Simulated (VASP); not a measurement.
# GaAgSe2 (I-42d) in VASP: notebook

Aim: see how the results for GaAgSe2 move with the level of theory and the settings. Levels: BEEF-vdW, rev-vdW-DF2. Tasks: relaxation of cell and atoms.

All numbers are computed with VASP 6.6.1; they aren't measurements. Logs are shortened: lines on timing, memory, paths and dates and some standing lists are left out, and cuts for length are marked.

## Step 1: The crystal as given

It takes space group I-42d (No. 122, tetragonal). The conventional cell has a = 5.992 Å, b = 5.992 Å, c = 10.883 Å, α = 90.00°, β = 90.00°, γ = 90.00°. Around Ag (site symmetry -4) lie 4 Se at 2.66 Å. Se (site symmetry 2) has 2 Ga at 2.39 Å and 2 Ag at 2.66 Å as nearest neighbours. Ga (site symmetry -4) has 4 Se at 2.39 Å as nearest neighbours.

## Step 2: Relaxation of cell and atoms, BEEF-vdW

File run.py:

```python
from ase.calculators.vasp import Vasp
from ase.io import read

atoms = read('GaAgSe2.cif')
calc = Vasp(
    directory='calc',
    xc='beef-vdw',
    pp='PBE',
    setups='materialsproject',
    prec='Accurate',
    encut=600,
    ediff=1e-06,
    ismear=0,
    sigma=0.05,
    lreal=False,
    lasph=True,
    nelm=100,
    algo='Normal',
    isif=3,
    lwave=False,
    lcharg=False,
    ibrion=2,
    nsw=60,
    ediffg=-0.01,
    kpts=[6, 6, 6],
    gamma=True,
)
atoms.calc = calc

print('energy (eV):', atoms.get_potential_energy())
print('free energy (eV):', atoms.get_potential_energy(force_consistent=True))
print('forces (eV/A):')
print(atoms.get_forces())
print('stress (eV/A^3, Voigt):', atoms.get_stress())
print('Fermi level (eV):', calc.get_fermi_level())
print('cell (A, degrees):', atoms.cell.cellpar())
print('volume (A^3):', atoms.get_volume())
print('scaled positions:')
print(atoms.get_scaled_positions())
```

File GaAgSe2.cif:

```cif
data_GaAgSe2
_cell_length_a 6.89656099
_cell_length_b 6.89656099
_cell_length_c 6.89656099
_cell_angle_alpha 128.50236522
_cell_angle_beta 128.50236522
_cell_angle_gamma 75.81261785
_space_group_name_H-M_alt 'P1'
_space_group_name_Hall 'P 1'
_space_group_IT_number 1
loop_
_space_group_symop_operation_xyz
'x,y,z'
loop_
_atom_site_label
_atom_site_type_symbol
_atom_site_symmetry_multiplicity
_atom_site_Wyckoff_symbol
_atom_site_fract_x
_atom_site_fract_y
_atom_site_fract_z
_atom_site_occupancy
Ag1 Ag 1 a 0.7500000000 0.2500000000 0.5000000000 1
Ag2 Ag 1 a 0.0000000000 0.0000000000 0.0000000000 1
Se1 Se 1 a 0.1633000000 0.6250000000 0.0383000000 1
Se2 Se 1 a 0.8750000000 0.8367000000 0.4617000000 1
Se3 Se 1 a 0.5867000000 0.1250000000 0.9617000000 1
Se4 Se 1 a 0.3750000000 0.4133000000 0.5383000000 1
Ga1 Ga 1 a 0.2500000000 0.7500000000 0.5000000000 1
Ga2 Ga 1 a 0.5000000000 0.5000000000 0.0000000000 1
```

Potentials or basis: VASP PAW PBE potentials, release 64 (Ag, Se, Ga_d).

Started as:

```console
$ python run.py
```

Log:

```text
<dir> UserWarning: vdW has been enabled, however no location for the vdw_kernel.bindat file has been specified. Set ASE_VASP_VDW environment variable to copy the vdW kernel.
  warnings.warn(
energy (eV): -8.82955683
free energy (eV): -8.82955685
forces (eV/A):
[[ 0.          0.          0.        ]
 [ 0.          0.          0.        ]
 [-0.00011305  0.00014519 -0.00018402]
 [-0.00011305  0.00014519  0.00018402]
 [ 0.00011305 -0.00014519  0.00018402]
 [ 0.00011305 -0.00014519 -0.00018402]
 [-0.          0.          0.        ]
 [ 0.          0.          0.        ]]
stress (eV/A^3, Voigt): [-3.06886447e-04 -1.71815645e-04  3.61980628e-05  0.00000000e+00
  0.00000000e+00 -2.67144680e-04]
Fermi level (eV): 2.51538049
cell (A, degrees): [  7.08470435   7.08470435   7.08470435 128.56169468 128.56169468
  75.71685524]
volume (A^3): 211.49180110417052
scaled positions:
[[0.75       0.25       0.5       ]
 [0.         0.         0.        ]
 [0.15798972 0.625      0.03298972]
 [0.875      0.84201028 0.46701028]
 [0.59201028 0.125      0.96701028]
 [0.375      0.40798972 0.53298972]
 [0.25       0.75       0.5       ]
 [0.5        0.5        0.        ]]
```

OUTCAR:

```text
ENCUT = 600.000000
   EDIFF = 1.00e-06
   EDIFFG = -1.00e-02
   GGA = BF
   PREC = Accurate
   IBRION = 2
   ISIF = 3
   ISMEAR = 0
   NELM = 100
   NSW = 60
   LASPH = .TRUE.
   LREAL = .FALSE.

 ion  position               nearest neighbor table
   1  0.750  0.250  0.500-   6 2.66   4 2.66   5 2.66   3 2.66
   2  0.000  0.000  0.000-   3 2.66   5 2.66   4 2.66   6 2.66
   3  0.163  0.625  0.038-   8 2.39   7 2.39   2 2.66   1 2.66
   4  0.875  0.837  0.462-   7 2.39   8 2.39   1 2.66   2 2.66
   5  0.587  0.125  0.962-   8 2.39   7 2.39   2 2.66   1 2.66
   6  0.375  0.413  0.538-   7 2.39   8 2.39   1 2.66   2 2.66
   7  0.250  0.750  0.500-   6 2.39   4 2.39   3 2.39   5 2.39
   8  0.500  0.500  0.000-   3 2.39   5 2.39   6 2.39   4 2.39

  LATTYP: Found a body centered tetragonal cell.
 ALAT       =     5.9921000025
 C/A-ratio  =     1.8162246957

  Lattice vectors:

 A1 = (   6.8965609900,   0.0000000000,   0.0000000000)
 A2 = (   1.6903049313,   6.6862113882,   0.0000000000)
 A3 = (  -4.2934329606,  -3.3431056940,   4.2370545454)

Analysis of symmetry for initial positions (statically):
=====================================================================
 Subroutine PRICEL returns:
 Original cell was already a primitive cell.

 Routine SETGRP: Setting up the symmetry group for a
 body centered tetragonal supercell.

 Subroutine GETGRP returns: Found  8 space group operations
 (whereof  4 operations were pure point group operations)
 out of a pool of 16 trial point group operations.

The static configuration has the point symmetry S_4 .
 The point group associated with its full space group is D_2d.

Analysis of symmetry for dynamics (positions and initial velocities):
[... 161 lines left out ...]
  volume of cell :      195.38
 maximum number of plane-waves:      6540
   NGX = 27   NGY = 27   NGZ = 27

--------------------------------------- Ionic step        1  -------------------------------------------

 number of electron      72.0000006 magnetization

 Free energy of the ion-electron system (eV)
  ---------------------------------------------------
  ext. energy  EPLUGINS =         0.00000000
  ---------------------------------------------------
  free energy    TOTEN  =        -8.57457365 eV

  energy without entropy =       -8.57457365  energy(sigma->0) =       -8.57457365

------------------------ aborting loop because EDIFF is reached ----------------------------------------

  FORCE on cell =-STRESS in cart. coord.  units (eV):
  Direction    XX          YY          ZZ          XY          YZ          ZX
  --------------------------------------------------------------------------------------
  -------------------------------------------------------------------------------------
  Total        5.7922947      5.9154227      6.1050441     -0.2435241      0.0000000      0.0000000
  in kB       47.4990027     48.5086988     50.0636657     -1.9969892      0.0000000      0.0000000
  external PRESSURE =      48.6904557 kB  Pullay stress =       0.0000000 kB
[... 295 lines left out ...]
--------------------------------------- Ionic step        8  -------------------------------------------

 number of electron      72.0000005 magnetization

 Free energy of the ion-electron system (eV)
  ---------------------------------------------------
  ext. energy  EPLUGINS =         0.00000000
  ---------------------------------------------------
  free energy    TOTEN  =        -8.82955685 eV

  energy without entropy =       -8.82955681  energy(sigma->0) =       -8.82955683

 E-fermi :   2.5154     XC(G=0):  -9.0676

 val. band max:        2.3672719928   @ k =   0.0000   0.0000   0.0000
 cond. band min:       2.6634919060   @ k =   0.0000   0.0000   0.0000
 fundamental gap:      0.2962199132
 Fermi energy:         2.5153804896

 k-point     1 :       0.0000    0.0000    0.0000
  band No.  band energies     occupation
      1     -12.9443      2.00000
      2     -12.9396      2.00000
      3     -12.9396      2.00000
      4     -12.8562      2.00000
      5     -12.8450      2.00000
      6     -12.8450      2.00000
[... 1093 lines left out ...]
     42       6.4220      0.00000
     43       6.9945      0.00000

 [... further k-points ...]

------------------------ aborting loop because EDIFF is reached ----------------------------------------

  FORCE on cell =-STRESS in cart. coord.  units (eV):
  Direction    XX          YY          ZZ          XY          YZ          ZX
  --------------------------------------------------------------------------------------
  -------------------------------------------------------------------------------------
  Total        0.0649039      0.0363376     -0.0076556      0.0564989     -0.0000000     -0.0000000
  in kB        0.4916863      0.2752790     -0.0579957      0.4280130     -0.0000000     -0.0000000
  external PRESSURE =       0.2363232 kB  Pullay stress =       0.0000000 kB
[... 27 lines left out ...]
  energy  without entropy=       -8.8295568060  energy(sigma->0) =       -8.82955683

Total vdW correction in eV:     14.2251211

 reached required accuracy - stopping structural energy minimisation
```

INCAR:

```text
ENCUT = 600.000000
SIGMA = 0.050000
ZAB_VDW = -1.886700
EDIFF = 1.00e-06
EDIFFG = -1.00e-02
ALGO = Normal
GGA = BF
PREC = Accurate
IBRION = 2
ISIF = 3
ISMEAR = 0
NELM = 100
NSW = 60
LASPH = .TRUE.
LCHARG = .FALSE.
LUSE_VDW = .TRUE.
LWAVE = .FALSE.
LREAL = .FALSE.
```

Wall time 39 min (1 thread of Intel Xeon 6975P-C (Granite Rapids), shared host); peak memory 1.4 GiB.

Results:

```yaml
Free_energy: -8.8296 eV
Relaxed_volume: 26.44 Å³/atom
Relaxed_cell: a = 7.085 Å, b = 7.085 Å, c = 7.085 Å, α = 128.56°, β = 128.56°, γ = 75.72°
Space_group_after_relaxing_to_0.05_Å: I-42d (No. 122)
Energy_gained_by_relaxing: 31.9 meV/atom
Ionic_steps: 8
Pressure_after_relaxing: 0.0 GPa
Band_gap_on_the_k_mesh: 0.30 eV, direct
```

The path:
```
step  energy change (eV)  largest force (eV/Å)  pressure (GPa)  volume (Å³)
   1              0.0000                0.4663            4.87       195.38
   2             -0.2350                0.0070           -1.06       217.13
   3             -0.2519                0.0915           -0.05       212.22
   4             -0.2518                0.0852           -0.13       212.57
   5             -0.2533                0.0574           -0.10       212.36
   6             -0.2547                0.0092           -0.05       211.99
   7             -0.2548                0.0083           -0.05       211.86
   8             -0.2550                0.0003            0.02       211.49
```

Final structure:
```
Ag Se Ga
1.0
     7.08470    0.00592    0.00000
     1.74216    6.86716    0.00000
    -4.41343   -3.43654    4.34797
Ag Se Ga
2 4 2
Cartesian
  3.5424 0.0030 2.1740
  0.0000 0.0000 0.0000
  2.0626 4.1795 0.1434
  5.6049 4.1825 2.0305
  0.1442 -2.4613 4.2045
  1.0152 0.9723 2.3174
  0.8711 3.4336 2.1740
  4.4134 3.4365 0.0000
```

Levels at points of the mesh, in eV from the valence-band top:
```
           k point  band 32  band 33  band 34  band 35  band 36  band 37  band 38  band 39  band 40  band 41
(0.00, 0.00, 0.00)    -1.65    -1.65    -0.26    -0.26     0.00     0.30     2.76     2.94     4.26     4.53
(0.50, 0.00, 0.00)    -1.58    -1.48    -1.25    -0.72    -0.32     2.19     2.77     3.69     4.47     4.47
(0.50, 0.50, 0.00)    -1.29    -0.80    -0.80    -0.44    -0.44     1.66     1.66     3.41     3.41     5.06
(0.50, 0.50, 0.50)    -1.30    -1.28    -1.28    -0.78    -0.78     2.46     2.46     3.02     3.02     3.59
```

Caveat: the PAW data sets were made with another functional, which shifts forces and pressure a little.

## Step 3: Relaxation of cell and atoms, rev-vdW-DF2

File INCAR:

```
SYSTEM = GaAgSe2
AGGAC    = 0.0          
ALGO     = Normal         ! electronic algorithm
EDIFF    = 1E-6           ! SCF threshold, eV
EDIFFG   = -0.01          ! ionic threshold
ENCUT    = 580            ! plane-wave cutoff, eV
GGA      = MK             ! functional
IBRION   = 2              ! ionic algorithm
ISIF     = 3              ! what is computed and relaxed
ISMEAR   = -5             ! smearing method
LASPH    = .True.         ! aspherical terms in the spheres
LCHARG   = .False.        ! write CHGCAR
LREAL    = .False.        ! projectors in reciprocal space
LUSE_VDW = .True.       
LWAVE    = .False.        ! write WAVECAR
NELM     = 60             ! most SCF steps
NSW      = 60             ! ionic steps
PARAM1   = 0.1234       
PARAM2   = 0.711357     
PREC     = Accurate       ! precision mode
SIGMA    = 0.05           ! smearing width, eV
ZAB_VDW  = -1.8867
```

File KPOINTS:

```
k-points
0
Gamma
  6 6 6
  0 0 0
```

File POSCAR:

```
GaAgSe2
1.0
   -2.9960500000      2.9960500000      5.4415000000
    2.9960500000     -2.9960500000      5.4415000000
    2.9960500000      2.9960500000     -5.4415000000
Ag Se Ga
2 4 2
Direct
    0.7500000000      0.2500000000      0.5000000000
    0.0000000000      0.0000000000      0.0000000000
    0.1633000000      0.6250000000      0.0383000000
    0.8750000000      0.8367000000      0.4617000000
    0.5867000000      0.1250000000      0.9617000000
    0.3750000000      0.4133000000      0.5383000000
    0.2500000000      0.7500000000      0.5000000000
    0.5000000000      0.5000000000      0.0000000000
```

Potentials or basis: VASP PAW PBE potentials, release 64 (Ag, Se, Ga).

Started as:

```console
$ cat potpaw_PBE.64/Ag/POTCAR potpaw_PBE.64/Se/POTCAR potpaw_PBE.64/Ga/POTCAR > POTCAR
$ mpirun -np 1 vasp_std > vasp.out
```

Wall time 55 min (1 thread of Intel Xeon 6975P-C (Granite Rapids), shared host); peak memory 1.2 GiB.

Results (log left out):

```yaml
Free_energy: -15.6171 eV
Relaxed_volume: 25.23 Å³/atom
Relaxed_cell: a = 7.018 Å, b = 7.018 Å, c = 7.018 Å, α = 129.28°, β = 129.28°, γ = 74.55°
Space_group_after_relaxing_to_0.05_Å: I-42d (No. 122)
Energy_gained_by_relaxing: 19.5 meV/atom
Ionic_steps: 15
Pressure_after_relaxing: 0.1 GPa
Largest_force_after_relaxing: 0.007 eV/Å
Band_gap_on_the_k_mesh: 0.15 eV, direct
```

Forces in eV/Å, atoms in the order of the input:
```
Ag   0.000  0.000  0.000
Ag   0.000  0.000  0.000
Se   0.000  0.007  0.000
Se  -0.007  0.000  0.000
Se   0.000 -0.007  0.000
Se   0.007  0.000  0.000
Ga   0.000  0.000  0.000
Ga   0.000  0.000  0.000
```

Step by step:
| step | energy change (eV) | largest force (eV/Å) | pressure (GPa) | volume (Å³) |
| --- | --- | --- | --- | --- |
| 1 | 0.0000 | 0.7198 | 2.64 | 195.38 |
| 2 | -0.1136 | 0.2478 | -1.12 | 206.98 |
| 3 | -0.1173 | 0.3146 | -0.57 | 205.09 |
| 4 | -0.1403 | 0.1934 | -0.32 | 203.61 |
| 5 | -0.1530 | 0.0221 | 0.09 | 201.63 |
| 6 | -0.1531 | 0.0071 | 0.12 | 201.47 |
| 7 | -0.1539 | 0.0106 | -0.04 | 202.02 |
| 8 | -0.1541 | 0.0259 | -0.17 | 202.49 |
| 9 | -0.1546 | 0.0271 | -0.14 | 202.43 |
| 10 | -0.1555 | 0.0294 | -0.07 | 202.21 |
| 11 | -0.1555 | 0.0303 | -0.04 | 202.15 |
| 12 | -0.1557 | 0.0182 | 0.00 | 201.99 |
| 13 | -0.1557 | 0.0113 | 0.00 | 201.90 |
| 14 | -0.1557 | 0.0021 | 0.09 | 201.71 |
| 15 | -0.1557 | 0.0065 | 0.05 | 201.83 |

Final structure:
```
CELL_PARAMETERS angstrom
-3.00583 3.00583 5.58472
3.00583 -3.00583 5.58472
3.00583 3.00583 -5.58472
ATOMIC_POSITIONS crystal
Ag 0.75000 0.25000 0.50000
Ag 0.00000 0.00000 0.00000
Se 0.15060 0.62500 0.02560
Se 0.87500 0.84940 0.47440
Se 0.59940 0.12500 0.97440
Se 0.37500 0.40060 0.52560
Ga 0.25000 0.75000 0.50000
Ga 0.50000 0.50000 0.00000
```

Levels at points of the mesh, in eV from the valence-band top:
```tsv
k point	band 22	band 23	band 24	band 25	band 26	band 27	band 28	band 29	band 30	band 31
(0.00, 0.00, 0.00)	-1.89	-1.89	-0.25	-0.25	0.00	0.15	2.40	2.78	4.30	4.35
(0.50, 0.00, 0.00)	-1.68	-1.65	-1.41	-0.91	-0.43	2.16	2.68	3.50	4.31	4.36
(0.50, 0.50, 0.00)	-1.44	-0.88	-0.88	-0.50	-0.50	1.47	1.47	3.36	3.36	4.87
(0.50, 0.50, 0.50)	-1.45	-1.39	-1.39	-0.91	-0.91	2.33	2.33	2.65	2.65	3.35
```

Caveat: the PAW data sets were made with another functional, which shifts forces and pressure a little.

## Step 4: For comparison

An earlier run on the cell as given: functional PBE; potentials or basis VASP PAW PBE potentials, release 64 (Ag, Se, Ga_d); cutoff 520 eV; k mesh 6 × 6 × 6; occupations fermi-dirac, width 0.05 eV; no spin polarisation.

* Pressure: 3.5 GPa
* Largest force: 0.593 eV/Å
* Band gap on the k mesh: 0.53 eV, direct

## Step 5: Overview

```tsv
task	level	potentials or basis	cell	cutoff (eV)	smearing	optimiser	gap on the mesh (eV)	pressure (GPa)	relaxed volume (Å³/atom)	largest force (eV/Å)
relaxation of cell and atoms	BEEF-vdW	VASP PAW PBE potentials, release 64 (Ag, Se, Ga_d)	relaxed	600	gaussian 0.05 eV	vasp	0.30	0.0	26.44	-
relaxation of cell and atoms	rev-vdW-DF2	VASP PAW PBE potentials, release 64 (Ag, Se, Ga)	relaxed	580	tetrahedron	-	0.15	0.1	25.23	0.01
single point	PBE	VASP PAW PBE potentials, release 64 (Ag, Se, Ga_d)	as given	520	fermi-dirac 0.05 eV	-	0.53	3.5	-	0.59
```

Alike in all rows: no spin polarisation; k mesh 6 × 6 × 6.

Caveats: the PAW data sets were made with another functional, which shifts forces and pressure a little (some runs).

Total energies depend on the potentials used, so only differences within one code and one set of settings carry meaning.
